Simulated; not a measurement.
As2Ru from LDA upwards

The starting cell is an entry of the Crystallography Open Database (1977):

```yaml
crystal:
  lattice:
    - [5.42790, 0.00000, 0.00000]
    - [0.00000, 6.18340, 0.00000]
    - [0.00000, 0.00000, 2.96850]
  atoms:
    - { symbol: As, position: [0.17000, 0.36660, 0.00000] }
    - { symbol: As, position: [0.83000, 0.63340, 0.00000] }
    - { symbol: As, position: [0.67000, 0.13340, 0.50000] }
    - { symbol: As, position: [0.33000, 0.86660, 0.50000] }
    - { symbol: Ru, position: [0.00000, 0.00000, 0.00000] }
    - { symbol: Ru, position: [0.50000, 0.50000, 0.50000] }
```

Atoms and cell were relaxed at zero pressure with plane-wave PAW DFT (one set of PAW datasets, made under PBE, for all functionals; 420 eV, r2SCAN 500 eV; 6×4×10 Γ-centred mesh, fermi-dirac occupations of width 0.020 eV; no spin polarisation, no spin-orbit coupling, no dispersion correction), keeping the symmetry (Pnnm, No. 58).

What cells and energies do LDA, PBEsol, PBE, r2SCAN give?

The relaxed conventional cells:

```csv
functional,a (Å),b (Å),c (Å),volume (Å³/atom),formation energy (eV/atom)
LDA,5.392,6.127,2.950,16.24,-0.430
PBEsol,5.426,6.167,2.966,16.54,-0.422
PBE,5.483,6.239,3.010,17.16,-0.383
r2SCAN,5.434,6.200,3.001,16.85,-0.451
the entry,5.428,6.183,2.969,16.61,–
```

LDA gives the smallest volume and PBE the largest, 5.6 % more, the usual order, since LDA overbinds and PBE's gradient terms loosen the lattice. Against the entry's volume: LDA -2.2 %, PBEsol -0.4 %, PBE +3.3 %, r2SCAN +1.5 %; PBEsol comes nearest. The formation energies span 0.07 eV an atom, lowest under r2SCAN.

Caveats: each relaxation keeps the start's symmetry, so a distorted cell may lie lower; computed cells are at 0 K with fixed nuclei, while the entry holds thermal expansion, often some tenths of a per cent in volume and more in soft crystals; formation energies are at zero smearing against the elements' usual phases under the same functional, gases as free molecules, uncorrected.

Time and hardware: 5 timed runs behind this (inputs of 6 atoms) needed 44 s to 1.9 min of wall time each (median 61 s), on 2 threads of Intel Xeon Platinum 8488C (Sapphire Rapids). Launch command: `dft run input.yaml --threads 2 --pin off --max-ram 5632MiB --backend cpu --events-out ev --progress --plain --runs-dir out`. The hosts were shared, so the times are rough. The program was a development build.
